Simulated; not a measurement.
A surface is cut from this relaxed crystal of CoO:

```
CELL_PARAMETERS angstrom
-1.50800 1.50800 2.10725
1.50800 -1.50800 2.10725
1.50800 1.50800 -2.10725
ATOMIC_POSITIONS crystal
Co 0.00000 0.00000 0.00000
O 0.50000 0.50000 0.00000
```

Miller indices refer to the conventional cell of I4/mmm (No. 139), a = 3.016 Å, b = 3.016 Å, c = 4.214 Å, α = 90.00°, β = 90.00°, γ = 90.00°.

The (101) slab of 10 planes, 11.0 Å thick with 15 Å of vacuum as cut; outer planes Co (top) and O (bottom).

Method: DFT PBE, scalar-relativistic, plane waves, PAW. Cutoff 420 eV; k points 13×13×1 on the computed 10-atom cell (Γ-centred); Gaussian smearing, width 0.10 eV; collinear spin from starting moments 0.35 2.73 0.35 2.73 0.35 2.73 0.35 2.73 0.35 2.73 μB. The cell repeats along c with a dipole correction in the vacuum.

Results for the unrelaxed slab:

For the unrelaxed slab, the surface energy (mean of both faces) is 2.42 J/m² and the work function is 4.62 eV (top), 8.29 eV (bottom). The dipole of the slab along +c, per cell is 0.16 e·Å. The sequence of site moments over 0.05 μB in size, bottom to top is O 0.14, Co 1.90, O 0.15, Co 2.27, O 0.27, Co 2.45, O 0.31, Co 2.45, O 0.29, Co 2.20 μB.

The state reached may not be the lowest one. The program reads another magnetic order as possibly lower. Moments started parallel, and an antiferromagnetic order may lie lower. Semilocal functionals without U can misjudge the magnetic state of such a slab.

The reference crystal is a form of CoO, which isn't its usual structure.

Wall time of the runs, where recorded: PBE cell relaxation (2 atoms), 87 s; PBE single point (2 runs, 2 to 10 atoms), 48 s to 5.7 min each. They ran on one thread of various AMD EPYC and Intel Xeon processors. Launch command: `dft run input.yaml --threads 1 --pin off --max-ram 2560MiB --backend cpu --events-out ev --progress --plain --runs-dir out`. The times give a sense of scale, and aren't a controlled comparison. The hosts were shared, and the program was a development build.
